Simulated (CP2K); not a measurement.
SiNi under changes of volume

One of the cells (11.288 Å³/atom); the others are scaled copies at fixed shape and fractional positions:

```
Ni Si
1.0
     2.94277    0.00000    0.00000
     0.00000    3.28033    0.00000
     0.00000    0.00000    4.67745
Ni Si
2 2
Direct
  0.50000 0.50000 0.34250
  0.00000 0.00000 0.65750
  0.50000 0.50000 0.84314
  0.00000 0.00000 0.15686
```

The cell is a database's computed one.

| Item | Value |
| --- | --- |
| Program | CP2K 2026.2 |
| Functional | PBEsol |
| Potentials or basis | GTH_POTENTIALS Ni GTH-PBE-q18; POTENTIAL_UZH Si GTH-PBE-q4; TZVP-MOLOPT-SR-GTH, TZVP-MOLOPT-PBE-GTH basis |
| Density cutoff | 8163 eV |
| k mesh | 9 × 8 × 6 |
| Occupations | fermi-dirac, width 0.05 eV |
| Spin | collinear spin, ferromagnetic start |
| Starting moments | [1.0, 1.0, 0.0, 0.0] μB |

```csv
volume (Å³/atom),energy over the lowest point (meV/atom),pressure (GPa),largest force (eV/Å)
10.611,35.27,16.2,0.253
10.837,16.34,10.8,0.187
11.062,5.08,5.8,0.127
11.288,0.00,1.5,0.153
11.514,?,?,?
11.740,6.76,-5.9,0.221
11.965,17.43,-9.1,0.252
```

**Question.** What does the run at 11.514 Å³/atom give?

**Answer.** Energy over the lowest point 0.77 meV/atom; pressure -2.4 GPa; largest force 0.188 eV/Å.

Worked out: A Birch-Murnaghan fit of order 3 (a polynomial in V^(-2/3)) to the other rows has its minimum at 11.37 Å³/atom with B0 = V·E''(V) = 199 GPa and B' = 4.7 at fixed shape and positions, which overstates the stiffness. It gives 0.80 meV/atom at 11.514 Å³/atom, against the run's 0.77, and -dE/dV = -2.5 GPa, against -2.4.

Energies are extrapolated to zero smearing.

Caveats: the potentials were made for another functional, which shifts forces and pressure; the basis of atomic orbitals isn't converged, which shifts pressures, moduli and gaps.

Timing: 7 timed runs behind this (PBEsol single point; inputs of 4 atoms) needed 56 to 88 s of wall time each (median 65 s), on 4 MPI ranks of Arm Neoverse V1. Launch command: `OMP_NUM_THREADS=1 mpirun -n 4 cp2k.psmp -i sini_eos.inp -o sini_eos.out`. The hosts were shared, so the times are rough.
